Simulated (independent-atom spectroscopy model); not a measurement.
# Data sheet for PbClF from an independent-atom model

Density 7.132 g/cm³ (from a cell in the Crystallography Open Database); formula mass 262 g/mol; mass fractions Pb 79.2 %, Cl 13.6 %, F 7.3 %.

**Ion backscattering.** Simulated ion backscattering from a thin film (Rutherford cross sections with L'Ecuyer screening, mean atomic weights, no energy loss or resonances); ideal resolution, and atoms about as light as the ion give no peak.

Conditions: 0.3 MeV ¹H ions, scattering angle 120°.

| energy (keV) | assignment | relative intensity | kinematic factor | cross section (b/sr) |
| --- | --- | --- | --- | --- |
| 255.8 | F | 1.3 | 0.8528 | 2.06 |
| 275.5 | Cl | 4.5 | 0.9183 | 7.34 |
| 295.7 | Pb | 100.0 | 0.9855 | 162 |

**Neutron scattering length density.** Calculated from tabulated bound coherent scattering lengths (real part) and cross sections, with absorption scaled as 1/v; nuclear scattering only.

Wavelength 1 Å.

```
Scattering length density                                : 4.04 × 10⁻⁶ Å⁻²
Critical q                                               : 0.0143 Å⁻¹
Absorption coefficient                                   : 0.307 cm⁻¹
Incoherent coefficient                                   : 0.0871 cm⁻¹
N × coherent cross section (no crystal structure)        : 0.438 cm⁻¹
1/e length, absorption and incoherent                    : 25.3 mm
X-ray scattering length density at Cu Kα (rₑNΣf₁, Henke) : 48.4 × 10⁻⁶ Å⁻²
```
